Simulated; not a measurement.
Band structure of B2W

```
B W
1.0
     3.02000    0.00000    0.00000
    -1.51000    2.61540    0.00000
     0.00000    0.00000    3.05000
B W
2 1
Direct
  0.33333 0.66667 0.50000
  0.66667 0.33333 0.50000
  0.00000 0.00000 0.00000
```

Atoms are numbered in the order listed.

The geometry is COD entry 1510851, unchecked; take it as a test cell.

No spin–orbit coupling, which matters for the heavy atoms here.

The calculation used DFT, PBE, all-electron LAPW, scalar-relativistic.

Numerical set-up: a Γ-centred 14×14×12 k mesh, Fermi–Dirac smearing of 0.05 eV, basis error target 0.5 meV/atom, no spin polarisation.

Points in fractions of the reciprocal vectors of this cell: Γ (0, 0, 0), M (0.5, 0, 0), K (0.333, 0.333, 0), A (0, 0, 0.5), L (0.5, 0, 0.5), H (0.333, 0.333, 0.5). The path joins them by straight lines in the order Γ–M–K–Γ–A–L–H–A–L; legs that retrace an earlier one aren't tabulated. Energies are in eV from the Fermi level.

**Question.** Is there a gap?

**Answer.** none: bands cross the Fermi level, a metal.

**Question.** List the levels between -8 and 3 eV at the symmetry points.

**Answer.** 
Γ: -6.31 (×2), -6.20, -3.76, 0.38 (×2)
M: -6.45, -6.41, -5.54, -0.64, 1.43, 1.47, 2.31
K: -4.92 (×2), -0.99 (×2), -0.53
A: -3.72 (×2), -3.00 (×2), -2.70 (×2), 0.79
L: -5.11, 2.07, 2.12
H: -7.45, -6.22 (×2), 1.78

The run behind this (3 atoms in its input) took 37 s (wall time) on one thread of Intel Xeon 6975P-C (Granite Rapids), with a peak memory of 0.7 GiB. The command was `dft run input.yaml --threads 1 --pin off --max-ram 3072MiB --backend cpu --events-out ev --progress --plain --runs-dir out`. The host was shared, and the program was a development build.
